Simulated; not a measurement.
Input and command of a calculation (plane waves; scalar-relativistic PAW potentials unless the input names others):

```yaml
crystal:
  lattice:
    - [3.8454929876, 0.0, 0.0]
    - [-1.9227464938, 3.3302946173, 0.0]
    - [0.0, 0.0, 12.6106666232]
  atoms:
    - { symbol: Zn, position: [0.3447192098, 0.6666666667, 0.0026098951] }
    - { symbol: Zn, position: [0.3219474568, 0.6666666667, 0.5026098951] }
    - { symbol: Zn, position: [0.6659994337, 0.3333333333, 0.2526098951] }
    - { symbol: Zn, position: [0.6673338996, 0.3333333333, 0.7526098951] }
    - { symbol: S, position: [0.3333333333, 0.6666666667, 0.1898901049] }
    - { symbol: S, position: [0.3333333333, 0.6666666667, 0.6898901049] }
    - { symbol: S, position: [0.6926711348, 0.3333333333, 0.4398901049] }
    - { symbol: S, position: [0.6406621985, 0.3333333333, 0.9398901049] }
basis:
  ecutwfc: "80 eV"
kpoints:
  mp_grid: { grid: [12, 12, 2] }
hamiltonian:
  xc: pbe
scf:
  occupations: { method: gaussian, width: 0.05 }
  max_iter: 60
output:
  forces: true
  eigenvalues: true
  stress: true
```

```bash
dft run input.yaml --threads 2 --pin off --max-ram 5120MiB --backend cpu --events-out ev --progress --plain --runs-dir out
```

Abridged log:
```
Pseudopotentials: kind: paw
Pseudopotential: Zn, paw, valence charge 12, recommended cutoff 420 eV (normal)
Pseudopotential: S, paw, valence charge 6, recommended cutoff 420 eV (normal)
Functional definition: PBE
Crystal: 8 atoms, lattice volume = 161.500 Å³
Basis set: ecut = 80 eV, 265 PW (Γ), exchange–correlation on 24×24×80 points (8 copies of the dense FFT grid, shifted against one another)
Bands: 44, of which v1, the nominal top of the filled ones, is band 36 counted from 1 (35 counted from 0)
Symmetry: 2 space group operations
Space group: Cc (ITA 9), of the structure as read, at distance tolerance 5.4e-5 Å
k-points: 86 of 288 (time reversal used)
Initial density: superposition of atomic densities (neutral atoms: chi_scale 0, normalization atom), corrected by the library's trained network
Initial wavefunctions: pseudopotential atomic-orbital guess
Functional: x = pbe(κ = 0.804, μ = 0.21951497), c = pbe(β = 0.06672455)
SCF iter   1: F=—  HF=-16397.631037 eV  |F-HF|=—  |Δ(HF+E_count)|=         —  Δρ=1.34e0  dr2=1.89e3  ethr=1.77e-3  ⟨swp⟩=9.0  Hψ=20587  notcnv=0
SCF iter   2: F=—  HF=-15719.304319 eV  |F-HF|=—  |Δ(HF+E_count)|=    6.78e2  Δρ=3.71e-1  dr2=9.08e1  ethr=1.77e-3  ⟨swp⟩=8.9  Hψ=21065  notcnv=0  defer=242
SCF iter   3: F=—  HF=-15665.510008 eV  |F-HF|=—  |Δ(HF+E_count)|=    5.38e1  Δρ=7.53e-2  dr2=1.10e1  ethr=1.77e-3  ⟨swp⟩=9.1  Hψ=12191  notcnv=0  defer=258
SCF iter   4: F=—  HF=-15662.843934 eV  |F-HF|=—  |Δ(HF+E_count)|=    2.67e0  Δρ=2.68e-2  dr2=1.37e0  ethr=1.77e-3  ⟨swp⟩=8.2  Hψ=10713  notcnv=0  defer=239
SCF iter   5: F=—  HF=-15662.538002 eV  |F-HF|=—  |Δ(HF+E_count)|=   3.06e-1  Δρ=1.10e-2  dr2=1.77e-1  ethr=1.77e-3  ⟨swp⟩=4.9  Hψ=6810  notcnv=0  defer=235
SCF iter   6: F=—  HF=-15662.567117 eV  |F-HF|=—  |Δ(HF+E_count)|=   2.91e-2  Δρ=6.24e-3  dr2=2.43e-1  ethr=2.46e-4  ⟨swp⟩=4.5  Hψ=7899  notcnv=0  defer=151
automatic band count: iteration 6 solves 43 bands in place of 44: the levels show a gap, and the empty bands left out lie too high to hold charge; the band table lists the bands solved (type scf.n_extra_bands for more)
SCF iter   7: F=—  HF=-15662.513289 eV  |F-HF|=—  |Δ(HF+E_count)|=   5.38e-2  Δρ=7.15e-4  dr2=2.11e-3  ethr=2.46e-4  ⟨swp⟩=3.8  Hψ=6812  notcnv=0  defer=159
SCF iter   8: F=—  HF=-15662.512801 eV  |F-HF|=—  |Δ(HF+E_count)|=   4.88e-4  Δρ=1.92e-4  dr2=7.78e-5  ethr=2.93e-6  ⟨swp⟩=2.4  Hψ=6072  notcnv=0  defer=158
SCF iter   9: F=—  HF=-15662.473549 eV  |F-HF|=—  |Δ(HF+E_count)|=   3.93e-2  Δρ=2.43e-4  dr2=9.57e-5  ethr=1.08e-7  ⟨swp⟩=3.1  Hψ=7068  notcnv=0  defer=158
SCF iter  10: F=—  HF=-15662.473534 eV  |F-HF|=—  |Δ(HF+E_count)|=   1.50e-5  Δρ=1.41e-4  dr2=3.00e-5  ethr=1.08e-7  ⟨swp⟩=1.1  Hψ=3555  notcnv=0  defer=158
SCF iter  11: F=—  HF=-15662.473528 eV  |F-HF|=—  |Δ(HF+E_count)|=   5.58e-6  Δρ=1.95e-5  dr2=1.21e-6  ethr=4.16e-8  ⟨swp⟩=2.2  Hψ=4901  notcnv=0  defer=158
SCF iter  12: F=-15662.473528 eV  HF=-15662.473528 eV  |F-HF|=5.69e-9  |Δ(HF+E_count)|=   3.66e-7  Δρ=5.12e-6  dr2=3.28e-8  ethr=1.39e-10  ⟨swp⟩=9.4  Hψ=18607  notcnv=0
Error: refused after 12 iterations: one_centre_occupation = 2.58e0 (threshold 2.00e0); read on the Zn atom at site 1 (counted from 0), in its partial waves of l = 0. The loop had accepted its state. The figure is how many electrons the atom's PAW partial-wave expansion lays in one spin orbital inside its sphere. Of a state that the partial waves describe, at an atom whose sphere does not reach far into another's, it is at most what a level can hold: about one, and more with the corrected tetrahedra; the threshold leaves room over one. Most likely the run has filled a ghost state, a level that  ...
```

Task: What is wrong with this input?

Result: The fault is a cutoff far too low (basis.ecutwfc: 420 → "80 eV", the first being the value of the sound run). Setting it back cures it. The log, from which this was withheld above, says: «Warning: basis.ecutwfc = 80 eV is below the records' recommended 420 eV, and the density's cutoff is lower with it unless basis.ecutrho_ratio is high enough to keep the records' density cutoff: compare with a run at a higher cutoff» The SCF loop closed, but the program refused the state that it reached. A reference run from the same start on usual settings converged with pressure 0.34 GPa, largest force 0.879 eV/Å, gap on the mesh 2.07 eV.

The run took 16 s on 2 threads of AMD EPYC (Zen 3), with other jobs on the host, peak memory 0.32 GiB.